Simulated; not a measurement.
# From barrier to diffusion: F in ZnS

The calculation used an electronic-structure code, DFT PBE, scalar-relativistic, plane waves, PAW. Run with 420 eV cutoff, 2×2×2 k-mesh, Gaussian smearing of 0.02 eV, no spin polarisation.

Host crystal, relaxed:

```
Zn S
1.0
     3.84407    0.00000    0.00000
    -1.92203    3.32906    0.00000
     0.00000    0.00000    6.30464
Zn S
2 2
Direct
  0.33333 0.66667 0.00027
  0.66667 0.33333 0.50027
  0.33333 0.66667 0.37473
  0.66667 0.33333 0.87473
```

In a supercell of 12 host sites with charge -1, interstitial F hops to an equivalent place, moving 3.15 Å. Climbing-image nudged elastic band at fixed cell; the order of the saddle wasn't checked, and the small cell leaves errors of about a tenth of an eV.

```tsv
image	path (Å)	E − E(0) (eV)
0	0.00	0.000
1	0.57	0.293
2	1.13	0.748
3	1.70	0.895
4	2.27	0.761
5	2.84	0.303
6	3.41	0.000
```

What are the barriers forward and back, and what attempt frequency does the shape suggest?

Forward 0.90 eV, back 0.90 eV, the ends being level. For a sinusoidal profile E_b sin²(πx/l), with the F atom alone moving, ν = (1/l)√(E_b/2m) = 4.8×10¹² s⁻¹, within an order of magnitude of the customary 10¹³ s⁻¹; a true prefactor needs the vibrations at the minimum and at the saddle.

With ν = 10¹³ s⁻¹, give the forward jump rate along this one path, the wait 1/k for that jump, the diffusivity D ≈ l²k and the distance √(Dt) covered in an hour at 300, 600 and 1000 K, taking the host as solid throughout.

k = ν exp(−E_b/k_BT):
```csv
T (K),k (1/s),wait (s),D (cm²/s),√(Dt) in 1 h (nm)
300,9.2×10⁻³,109,9.1×10⁻¹⁸,1.8
600,3.0×10⁵,3.3×10⁻⁶,3.0×10⁻¹⁰,1.0×10⁴
1000,3.1×10⁸,3.2×10⁻⁹,3.1×10⁻⁷,3.3×10⁵
```

D = l²k holds for six equivalent jumps in three dimensions (z l²k/6) and is a scale otherwise. Long-range transport needs a connected net of such jumps, and traps slow it. D is that of an interstitial already there. An error of 0.1 eV in the barrier changes k by a factor of 48 at 300 K and 3.2 at 1000 K.

Cost: 1 run of about 3.4 core-minutes, on Arm Neoverse V1 (shared hosts).